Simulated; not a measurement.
# Ni$_{3}$Ge: equilibrium cell

Method: plane-wave DFT with PAW (420 eV, 500 eV for r²SCAN). Each run relaxes cell and atoms to zero pressure from this start:

```yaml
crystal:
  lattice:
    - [3.53033, 0.00000, 0.00000]
    - [0.00000, 3.53033, 0.00000]
    - [0.00000, 0.00000, 3.53033]
  atoms:
    - { symbol: Ni, position: [0.50000, 0.00000, 0.50000] }
    - { symbol: Ni, position: [0.00000, 0.50000, 0.50000] }
    - { symbol: Ni, position: [0.50000, 0.50000, 0.00000] }
    - { symbol: Ge, position: [0.00000, 0.00000, 0.00000] }
```

```
Γ-centred k-mesh : 12×12×12
occupation rule  : Gaussian smearing, 0.1 eV
spin treatment   : unpolarised
```

Lengths are those of the conventional cell, space group Pm-3m.

Order by relaxed volume, smallest first.
A. PBE
B. PBEsol
C. r2SCAN
D. LDA

D (10.62 Å³/atom), B (10.95 Å³/atom), C (11.02 Å³/atom), A (11.45 Å³/atom).

| functional | a (Å) | volume (Å³/atom) | gap on mesh (eV) |
| --- | --- | --- | --- |
| LDA | 3.489 | 10.62 | metal |
| PBEsol | 3.525 | 10.95 | metal |
| PBE | 3.578 | 11.45 | metal |
| r2SCAN | 3.533 | 11.02 | metal |

Cost: 4 runs of about 5.6 core-minutes in all, on Intel Xeon Processor @ 2.50GHz (Skylake/Cascade Lake) (shared hosts).